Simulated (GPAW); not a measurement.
FePt (Tetraferroplatinum):

```
Pt Fe
1.0
     2.72350    0.00000    0.00000
     0.00000    2.72350    0.00000
     0.00000    0.00000    3.72000
Pt Fe
1 1
Direct
  0.50000 0.50000 0.50000
  0.00000 0.00000 0.00000
```

| Item | Value |
| --- | --- |
| Program | GPAW 26.7.0 |
| Task | relaxation of cell and atoms |
| Functional | PBEsol |
| Dispersion | D3 |
| Potentials or basis | PAW data sets generated in the run's folder for this functional |
| Cutoff | 600 eV |
| Basis | pw |
| k mesh | 7 × 7 × 5 |
| Occupations | fermi-dirac, width 0.05 eV |
| Spin | collinear spin, ferromagnetic start |
| Starting moments | [0.0, 3.0] μB |

At the start: pressure -10.1 GPa; volume 13.80 Å³/atom.

Where does the relaxation end?

Over 8 steps the energy falls by 27.0 meV/atom and the volume is 13.12 Å³/atom (-4.9 %); space group P4/mmm (No. 123, to 0.05 Å); moment 3.05 μB per cell.

Step by step:
| step | energy change (eV) | largest force (eV/Å) | pressure (GPa) | volume (Å³) |
| --- | --- | --- | --- | --- |
| 1 | 0.0000 | 0.0000 | -10.09 | 27.59 |
| 2 | -0.0272 | 0.0000 | -6.61 | 27.08 |
| 3 | -0.0471 | 0.0000 | 0.91 | 26.16 |
| 4 | -0.0482 | 0.0000 | 0.30 | 26.22 |
| 5 | -0.0521 | 0.0000 | -0.87 | 26.33 |
| 6 | -0.0538 | 0.0000 | -0.63 | 26.30 |
| 7 | -0.0540 | 0.0000 | -0.16 | 26.25 |
| 8 | -0.0540 | 0.0000 | 0.00 | 26.24 |

Final structure:
```
Pt Fe
1.0
     2.65109    0.00000    0.00000
     0.00000    2.65109    0.00000
     0.00000    0.00000    3.73290
Pt Fe
1 1
Direct
  0.50000 0.50000 0.50000
  0.00000 0.00000 0.00000
```

Caveat: each step starts from the last one's moments, so a moment once lost doesn't come back; the real-space grid changes only in steps as the cell moves; pairwise dispersion overbinds metals, which lowers pressure and volume.

Timing: a run of the PBEsol+D3 cell relaxation behind this (2 atoms in its input) took 2.5 min on one thread of Arm Neoverse V2. The host was shared with other jobs, which can slow a run.
